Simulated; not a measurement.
**Magnetic orders of BeCo**

The calculation used DFT r2SCAN, scalar-relativistic, plane waves, PAW.

```yaml
crystal:
  lattice:
    - [2.60600, 0.00000, 0.00000]
    - [0.00000, 2.60600, 0.00000]
    - [0.00000, 0.00000, 2.60600]
  atoms:
    - { symbol: Be, position: [0.00000, 0.00000, 0.00000] }
    - { symbol: Co, position: [0.50000, 0.50000, 0.50000] }
```

The plane-wave cutoff is 500 eV, the Γ-centred k-mesh is 16×16×16 and the occupation rule is Gaussian smearing, 0.1 eV. The list of starting moments (μB, in atom order) is 0 3 and the check for lower electronic states after the SCF is off.

All runs keep this geometry, which isn't relaxed for the lowest state (largest force there 0.000 eV/Å, pressure -7.4 GPa) and needn't be a stable compound; relaxing each order can shift differences of a few meV. r2SCAN tends to overstate moments in metals, so a weak moment here may be absent in the real material. Site moments are spin moments in atom-centred spheres that scale with the neighbour distance. The states are those that the runs reached from these starts; a lower one can exist. No antiferromagnetic start is among these.

Question: Starts tried: no spin; ferromagnetic. Which state comes out lowest, and what are the moments?

Answer: The lowest state is ferromagnetic, reached from the start “ferromagnetic”, with site moments (μB) Co +0.56.

```
        start ends energy above lowest (meV/atom) site moments (μB) gap on mesh (eV) P (GPa)
      no spin non-magnetic                            9.90     none over 0.05             metal     -8.2
ferromagnetic ferromagnetic                            0.00           Co +0.56             metal     -7.4
```

Cost: 2 runs of about 0.61 core-minutes in all, on Arm Neoverse V2 (shared hosts).